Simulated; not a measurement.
Debugging a relaxation of the ions of HgTe, space group Cmcm (unnamed code's Python interface).

`hgte.xyz`
```text
4
Lattice="2.992518 -3.466929 0.0 2.992518 3.466929 0.0 0.0 0.0 5.798157" Properties=species:S:1:pos:R:3 pbc="T T T"
Hg    2.99251800    1.08826901    4.34861775
Hg    2.99251800   -1.08826901    1.44953925
Te    2.99251800   -1.97482516    4.34861775
Te    2.99251800    1.97482516    1.44953925
```

`hgte.py`:
```python
'''Geometry optimisation of HgTe from a disturbed start.'''

from collections import Counter
import warnings

import dft
from ase import Atoms
from ase.data import atomic_numbers
from ase.neighborlist import neighbor_list
import numpy as np
from pymatgen.core import Structure
import spglib

FUNCTIONAL = 'PBEsol'
KGRID = (4, 4, 3)
OCCUPATIONS = 'Fixed'


def main() -> None:
    warnings.simplefilter('ignore', dft.DeckWarning)

    hgte = dft.Crystal.from_extxyz('hgte.xyz')

    calculation = (
        hgte.calculation()
        .functional(FUNCTIONAL)
        .kpoints(*KGRID, center='gamma')
        .occupations(OCCUPATIONS)
        .relax(max_steps=100)
    )
    steps = []


    def collect(event):
        if event['event'] == 'relax_step':
            steps.append(event['data'])


    result = calculation.session().plan().execute(on_event=collect)
    rep = result.report
    print('step   energy (eV)     max comp. (eV/A)  SCF')
    for s in steps:
        print(f'{s["step"]:4d} {s["lagrangian_ev"]:15.5f} {s["allowed_force_max_ev_ang"]:12.4f} {s["n_scf"]:5d}')

    first, last = steps[0], steps[-1]
    symbols = [site.symbol for site in result.lattice.sites]
    print(f'energy gained {first["lagrangian_ev"] - last["lagrangian_ev"]:.4f} eV in {len(steps) - 1} steps')

    final = Atoms(symbols, positions=last['positions_ang'], cell=result.lattice.cell_ang, pbc=True)
    i, j, d = neighbor_list('ijd', final, 4.5)
    print('neighbours within 1.2 times the shortest distance of each atom (A)')
    for atom in range(len(final)):
        near = [m for m in np.argsort(d) if i[m] == atom]
        shell = [m for m in near if d[m] < 1.2 * d[near[0]]]
        print(f'{symbols[atom]}{atom} ({len(shell)}):', ', '.join(f'{symbols[j[m]]} {d[m]:.3f}' for m in shell))

    fractions = [site.position_frac for site in result.lattice.sites]
    numbers = [atomic_numbers[s] for s in symbols]
    for tolerance in (1e-3, 1e-2, 1e-1):
        print(f'space group at {tolerance} A:', spglib.get_spacegroup((result.lattice.cell_ang, fractions, numbers), symprec=tolerance))

    moved = np.linalg.norm(np.array(last['positions_ang']) - np.array(first['positions_ang']), axis=1)
    print('displacement by atom (A):', ' '.join(f'{s}:{d:.3f}' for s, d in zip(symbols, moved)))

    print('relaxed fractional positions')
    for site in result.lattice.sites:
        print(f'  {site.symbol:2s}', ' '.join(f'{v % 1:8.5f}' for v in np.round(site.position_frac, 5)))

    print(f'free energy      {rep["free_energy_ev"]:.5f} eV')
    print(f'per atom         {rep["free_energy_ev"] / len(result.lattice.sites):.5f} eV')
    print(f'SCF iterations   {rep["n_iterations"]}  (converged: {rep["converged"]})')

    final = Structure(result.lattice.cell_ang, [s.symbol for s in result.lattice.sites], [s.position_frac for s in result.lattice.sites])
    # first shell of each atom, within 15 % of its shortest distance
    shortest = {}
    for site, neighbours in zip(final, final.get_all_neighbors(5.0)):
        for other in neighbours:
            pair = '-'.join(sorted((site.specie.symbol, other.specie.symbol)))
            shortest[pair] = min(shortest.get(pair, 9e9), other.nn_distance)
    for pair, distance in sorted(shortest.items(), key=lambda item: item[1]):
        print(f'shortest {pair:6s} {distance:.4f} A')


if __name__ == '__main__':
    main()
```

```console
$ python hgte.py
RunWarning: iter 1: σ=0 fill of 36 bands saw a band overlap (occupied 10.2451 eV > unoccupied 8.3637 eV) — on an unconverged iterate often a transient of an unconverged empty band; one that stands at the close is told there (band_overlap_at_count); if the run fails to converge, the spectrum is likely genuinely metallic at σ=0 — use a smearing of finite width or the tetrahedron method (which not every kind of run takes: see the entry of scf.occupations.method in the input reference), with at [...]
RunWarning: the bands overlap at the fill by count (36 filled at each k-point of a channel): the highest filled level, 10.207298 eV at k-index 7, stands 1.6523 eV over the lowest empty one, 8.554984 eV at k-index 12, so that a fill of the lowest levels lies lower and no gap is reported. A metal, or a carrier in a host's bands, wants a smearing of finite width or the tetrahedron method (`scf.occupations.method`). A defect's level that its images broaden is meant whole, and this fill is then the [...]
step   energy (eV)     max comp. (eV/A)  SCF
   1    -41138.79829       0.1530     6
   2    -41138.81347       0.0807     4
   3    -41138.82116       0.0420     5
   4    -41138.81955       0.0917     5
   5    -41138.82332       0.0088     5
energy gained 0.0250 eV in 4 steps
neighbours within 1.2 times the shortest distance of each atom (A)
Hg0 (7): Te 2.927, Te 3.041, Te 3.041, Te 3.061, Te 3.061, Hg 3.490, Hg 3.490
Hg1 (7): Te 2.927, Te 3.041, Te 3.041, Te 3.061, Te 3.061, Hg 3.490, Hg 3.490
Te2 (5): Hg 2.927, Hg 3.041, Hg 3.041, Hg 3.061, Hg 3.061
Te3 (5): Hg 2.927, Hg 3.041, Hg 3.041, Hg 3.061, Hg 3.061
space group at 0.001 A: Cmcm (63)
space group at 0.01 A: Cmcm (63)
space group at 0.1 A: Cmcm (63)
displacement by atom (A): Hg:0.116 Hg:0.116 Te:0.019 Te:0.019
relaxed fractional positions
  Hg  0.35985  0.64015  0.75000
  Hg  0.64015  0.35985  0.25000
  Te  0.78205  0.21795  0.75000
  Te  0.21795  0.78205  0.25000
free energy      -41138.82332 eV
per atom         -10284.70583 eV
SCF iterations   5  (converged: True)
shortest Hg-Te  2.9275 A
shortest Hg-Hg  3.4903 A
shortest Te-Te  4.1881 A
```
(Warnings from the package without file and line, shortened, repeats left out.)

No error stopped it. What is wrong with the input all the same?

The fault: fixed occupations, though the bands overlap at this level of theory. Mended:

```diff
--- before
+++ after
@@ -15,3 +15,4 @@
 KGRID = (4, 4, 3)
-OCCUPATIONS = 'Fixed'
+OCCUPATIONS = 'fermi_dirac'
+WIDTH_EV = 0.1
 
@@ -27,3 +28,3 @@
         .kpoints(*KGRID, center='gamma')
-        .occupations(OCCUPATIONS)
+        .occupations(OCCUPATIONS, width=WIDTH_EV)
         .relax(max_steps=100)
```

With that change:

`python hgte.py` gives:
```text
step   energy (eV)     max comp. (eV/A)  SCF
   1    -41139.07791       0.0233     6
   2    -41139.07856       0.0178     5
   3    -41139.07898       0.0018     5
energy gained 0.0011 eV in 2 steps
neighbours within 1.2 times the shortest distance of each atom (A)
Hg0 (5): Te 3.016, Te 3.016, Te 3.018, Te 3.018, Te 3.079
Hg1 (5): Te 3.016, Te 3.016, Te 3.018, Te 3.018, Te 3.079
Te2 (5): Hg 3.016, Hg 3.016, Hg 3.018, Hg 3.018, Hg 3.079
Te3 (5): Hg 3.016, Hg 3.016, Hg 3.018, Hg 3.018, Hg 3.079
space group at 0.001 A: Cmcm (63)
space group at 0.01 A: Cmcm (63)
space group at 0.1 A: Cmcm (63)
displacement by atom (A): Hg:0.036 Hg:0.036 Te:0.020 Te:0.020
relaxed fractional positions
  Hg  0.33787  0.66213  0.75000
  Hg  0.66213  0.33787  0.25000
  Te  0.78196  0.21804  0.75000
  Te  0.21804  0.78196  0.25000
free energy      -41139.07898 eV
per atom         -10284.76975 eV
SCF iterations   5  (converged: True)
shortest Hg-Te  3.0158 A
shortest Hg-Hg  3.6688 A
shortest Te-Te  4.1889 A
```

What to keep in mind:
- Absolute energies stand on the zero of these potentials, so only differences at equal settings mean something.
- The mesh is modest for a metal, so energies can be off by several to tens of meV an atom and pressures by half a GPa or more; differences at equal mesh fare better.
- Energies along a relaxation are free energies. A last row that repeats the one before re-solves the same geometry more tightly.
- Spin-orbit coupling, which matters for elements this heavy, is left out.
- The structure comes from a database of computed cells and needn't be a stable or known phase.
- Finished in 3.3 s on 1 thread of AMD EPYC 9R45 96-Core Processor (Zen 5) (shared host), peak memory 0.54 GiB.

(Lines on the test bed's own set-up are left out of the output.)
